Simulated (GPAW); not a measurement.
Runs of GPAW 26.7.0 on CuCl2. The structure is tetragonal, space group I4/mmm (No. 139). The conventional cell has a = 4.510 Å, b = 4.510 Å, c = 13.720 Å, α = 90.00°, β = 90.00°, γ = 90.00°. Cu (site symmetry 4/mmm) has 4 Cl at 2.25 Å as nearest neighbours. Cl (site symmetry mmm) is surrounded by 2 Cu at 2.25 Å. Measurements of this composition are mostly on another form, of space group No. 12.

```tsv
task	level	potentials or basis	U	k mesh	cutoff (eV)	smearing	maxiter	convergence	kernel	response ecut	response k mesh	mesh quality	gap on the mesh (eV)	pressure (GPa)
single point	r2SCAN	GPAW PAW data sets (gpaw-data 1.2.1), pw	-	7 × 7 × 7	500	fermi-dirac 0.05 eV	120	default	-	-	-	not flagged	none	-0.2
electron localisation function	LDA	PAW data sets generated in the run's folder for this functional, pw	-	4 × 4 × 4	510	fermi-dirac 0.01 eV	150	-	-	-	-	coarse	none	(b)
single point	PBEsol	PAW data sets generated in the run's folder for this functional, pw	-	8 × 8 × 8	600	fermi-dirac 0.05 eV	150	-	-	-	-	not flagged	none	-0.7
eps q	LDA+U	the program's PAW data sets (release 1.2.1) made for this functional, pw	Cu d U = 7 eV	7 × 7 × 7	500	fermi-dirac 0.05 eV	150	-	RPA	50 eV	5 × 5 × 5	coarse	none	-
single point	LDA	the program's PAW data sets (release 1.2.1) made for this functional, pw	-	8 × 8 × 8	600	gaussian 0.1 eV	150	-	-	-	-	not flagged	none	(a)
band structure	PBEsol	PAW data sets generated in the run's folder for this functional, pw	-	6 × 6 × 6	600	fermi-dirac 0.05 eV	150	-	-	-	-	not flagged	-	-0.6
```

Alike in all rows: no spin polarisation; cell as given.

**Question.** Fill in the values left out.

**Answer.** (a) -1.8; (b) -2.0.

Caveats: some runs use coarse meshes; an odd number of electrons without spin polarisation forces a metal; a magnetic or distorted state may lie lower; the run has no spin polarisation; with this Cu data set, volumes or pressures lay over 1.5 % or 2 GPa off other programs in two to four cells of ten (some runs); semilocal functionals often make such compounds metallic where correlation or magnetic order opens a gap, which also shifts bond lengths (some runs); the cutoff is short for stress and forces, so pressures can be off by a GPa or more (some runs); the PAW data sets were made with another functional, which shifts forces and pressure a little (some runs).

A k mesh can miss the band edges.

A gap of «none» marks a metal or a gap under the smearing width.

Not every run made on this cell is shown here.

Timing: 6 timed runs behind this (inputs of 3 atoms) needed 23 s to 11 min of wall time each (median 6.4 min), on one thread of various AMD EPYC, Arm Neoverse and Intel Xeon processors. For example: LDA single point, 5 min; PBEsol single point, 5.3 min; r2SCAN single point, 7.5 min; PBEsol band structure, 11 min. The times give a sense of scale, and aren't a controlled comparison. The hosts were shared with other jobs, which can slow a run.
